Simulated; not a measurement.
The system is ZrO2.

```
Zr O
1.0
     5.26000    0.00000    0.00000
     0.00000    5.06800    0.00000
     0.00000    0.00000    5.07700
Zr O
4 8
Direct
  0.53000 0.73300 0.25000
  0.47000 0.26700 0.75000
  0.03000 0.26700 0.25000
  0.97000 0.73300 0.75000
  0.72900 0.46300 0.50000
  0.27100 0.53700 0.00000
  0.22900 0.53700 0.50000
  0.77100 0.46300 0.00000
  0.86100 0.93200 0.39400
  0.13900 0.06800 0.89400
  0.36100 0.06800 0.39400
  0.63900 0.93200 0.89400
```

Measurements of this composition are mostly on another form, of space group No. 14.

A run of the program on this cell left the log below. Logs are shortened: lines on timing, memory, paths and dates and some standing lists are left out, and cuts for length are marked.

```text
Warning: RAYON_NUM_THREADS=8 ignored (pool sized by the plan → 8); use --threads N
LAPW: plane waves up to 9.358 Å⁻¹, error target 2.0e-3 eV per atom; small_component_spin mean_spin; O in spheres of 0.962 Å, 8 of its electrons in bands, Dirac shells []; Zr in spheres of 1.089 Å, 30 of its electrons in bands, Dirac shells [] (how accurate: hamiltonian.pseudopotentials.lapw.basis_error, Limitations)
[... 72 lines left out ...]
  k-point 1: bands = ["-487.9418", "-487.9418", "-487.9418", "-487.9418", "-487.5198", "-487.5198", "-487.5198", "-487.5198", "-384.1131", "-384.1131", "-384.1131", "-384.1131", "-297.7086", "-297.7086", "-297.7086", "-297.7086", "-297.7054", "-297.7054", "-297.7054", "-297.7054", "-297.7044", "-297.7044", "-297.7044", "-297.7044", "-155.5396", "-155.5396", "-155.5396", "-155.5396", "-155.5372", "-155.5372", "-155.5372", "-155.5372", "-155.5313", "-155.5313", "-155.5313", "-155.5313", "-155.5262", "-155.5262", "-155.5262", "-155.5262", "-155.5230", "-155.5230", "-155.5230", "-155.5230", "-35.2088", "-35.1530", "-35.1515", "-35.1505", "-13.8572", "-13.8544", "-13.8537", "-13.5130", "-13.3981", "-13.3753", "-13.3719", "-13.3287", "-13.2791", "-13.2049", "-13.1904", "-13.1701", "-5.1527", "-4.1497", "-4.0331", "-3.9881", "-3.3574", "-3.2159", "-3.1852", "-3.0593", "6.9837", "7.0186", "7.2541", "7.5596", "7.7543", "8.1003", "8.8622", "8.9293", "9.1423", "9.3276", "9.4283", "9.8931", "9.9250", "10.0615", "10.1733", "10.6431", "10.8068", "10.8946", "11.0887", "11.2695", "11.2698", "11.8319", "11.9811", "12.0844", "16.3137", "16.4849", "16.6732", "16.9416", "17.2426", "17.3933", "17.5305", "17.5785", "18.2750", "18.6055", "18.6526", "18.6890", "18.9194", "18.9939", "19.6946", "19.8060", "20.2152", "20.8947", "21.3780"]
  k-point 2: bands = ["-487.9418", "-487.9418", "-487.9418", "-487.9418", "-487.5198", "-487.5198", "-487.5198", "-487.5198", "-384.1131", "-384.1131", "-384.1131", "-384.1131", "-297.7086", "-297.7086", "-297.7086", "-297.7086", "-297.7054", "-297.7054", "-297.7054", "-297.7054", "-297.7044", "-297.7044", "-297.7044", "-297.7044", "-155.5396", "-155.5396", "-155.5396", "-155.5396", "-155.5372", "-155.5372", "-155.5372", "-155.5372", "-155.5313", "-155.5313", "-155.5313", "-155.5313", "-155.5262", "-155.5262", "-155.5262", "-155.5262", "-155.5230", "-155.5230", "-155.5230", "-155.5230", "-35.1916", "-35.1703", "-35.1511", "-35.1507", "-13.7634", "-13.7433", "-13.7207", "-13.6375", "-13.5073", "-13.4368", "-13.3545", "-13.3512", "-13.2610", "-13.2442", "-13.2293", "-13.2074", "-4.6878", "-4.1665", "-4.0936", "-4.0490", "-3.4471", "-3.2538", "-3.2114", "-3.2006", "7.1107", "7.3508", "7.8064", "7.8961", "8.2097", "8.3612", "8.4233", "8.4436", "8.6035", "9.2948", "9.3734", "9.5652", "9.8806", "10.1056", "10.2216", "10.2280", "10.2399", "10.7291", "11.2199", "11.3153", "11.6725", "11.8303", "11.9062", "11.9446", "16.1094", "16.2706", "16.5571", "16.7265", "17.5134", "17.5195", "17.5391", "17.6341", "18.5782", "18.6714", "18.7441", "18.7630", "19.0956", "19.2339", "20.1106", "20.3148", "20.4391", "21.0972", "21.1039"]
  k-point 26: bands = ["-487.9418", "-487.9418", "-487.9418", "-487.9418", "-487.5198", "-487.5198", "-487.5198", "-487.5198", "-384.1131", "-384.1131", "-384.1131", "-384.1131", "-297.7086", "-297.7086", "-297.7086", "-297.7086", "-297.7054", "-297.7054", "-297.7054", "-297.7054", "-297.7044", "-297.7044", "-297.7044", "-297.7044", "-155.5396", "-155.5396", "-155.5396", "-155.5396", "-155.5372", "-155.5372", "-155.5372", "-155.5372", "-155.5313", "-155.5313", "-155.5313", "-155.5313", "-155.5262", "-155.5262", "-155.5262", "-155.5262", "-155.5230", "-155.5230", "-155.5230", "-155.5230", "-35.1733", "-35.1670", "-35.1627", "-35.1603", "-13.8780", "-13.8607", "-13.8387", "-13.8069", "-13.3321", "-13.3061", "-13.2773", "-13.2618", "-13.2373", "-13.2232", "-13.2069", "-13.1967", "-4.4864", "-4.3714", "-4.3020", "-4.2754", "-3.2506", "-3.1889", "-3.1711", "-3.0903", "7.7342", "7.9269", "7.9828", "8.0216", "8.1415", "8.2042", "8.3177", "8.4391", "9.1515", "9.3827", "9.5436", "9.6018", "9.8655", "9.9784", "10.1420", "10.3785", "10.5451", "10.6515", "10.6793", "10.8806", "11.1447", "11.3589", "11.4064", "11.5739", "15.9836", "16.2388", "16.2597", "16.5016", "17.0346", "17.1728", "17.2938", "17.4897", "18.0006", "18.2826", "18.3726", "18.6805", "19.7265", "19.9246", "19.9593", "20.2129", "21.0371", "21.2886", "21.3681"]
```

Problem. Write the input and the command behind it.

Solution. Band structure with LDA, no spin polarisation. The files as run (others can give the same):

input.yaml
```yaml
crystal:
  lattice:
    - [5.26, 0.0, 0.0]
    - [0.0, 5.068, 0.0]
    - [0.0, 0.0, 5.077]
  atoms:
    - { symbol: Zr, position: [0.53, 0.733, 0.25] }
    - { symbol: Zr, position: [0.47, 0.267, 0.75] }
    - { symbol: Zr, position: [0.03, 0.267, 0.25] }
    - { symbol: Zr, position: [0.97, 0.733, 0.75] }
    - { symbol: O, position: [0.729, 0.463, 0.5] }
    - { symbol: O, position: [0.271, 0.537, 0.0] }
    - { symbol: O, position: [0.229, 0.537, 0.5] }
    - { symbol: O, position: [0.771, 0.463, 0.0] }
    - { symbol: O, position: [0.861, 0.932, 0.394] }
    - { symbol: O, position: [0.139, 0.068, 0.894] }
    - { symbol: O, position: [0.361, 0.068, 0.394] }
    - { symbol: O, position: [0.639, 0.932, 0.894] }
kpoints:
  mp_grid: { grid: [5, 5, 5] }
  band_path:
    path:
      - [0.0, 0.0, 0.0]
      - [0.0, 0.5, 0.0]
      - [0.0, 0.5, 0.5]
      - [0.0, 0.0, 0.5]
      - [0.0, 0.0, 0.0]
      - [0.5, 0.0, 0.0]
      - [0.5, 0.5, 0.0]
      - [0.5, 0.5, 0.5]
    npoints: 8
scf:
  occupations: { method: fermi_dirac, width: 0.05 }
hamiltonian:
  xc: lda
  pseudopotentials: { kind: all_electron, lapw: { basis_error: 0.002 } }
output:
  forces: true
  stress: true
  eigenvalues: true
```

Potentials or basis: all-electron LAPW, scalar-relativistic.
Command:
```sh
$ dft run input.yaml --threads 8 --pin off --max-ram 24576MiB --backend cpu --events-out ev --progress --plain --runs-dir out
```

A run of the LDA band structure behind this (12 atoms in its input) took 67 s on 8 threads of Intel Xeon at 2.7 GHz, with a peak memory of 1.7 GiB. The host was shared, so the time is rough. The program was a development build.
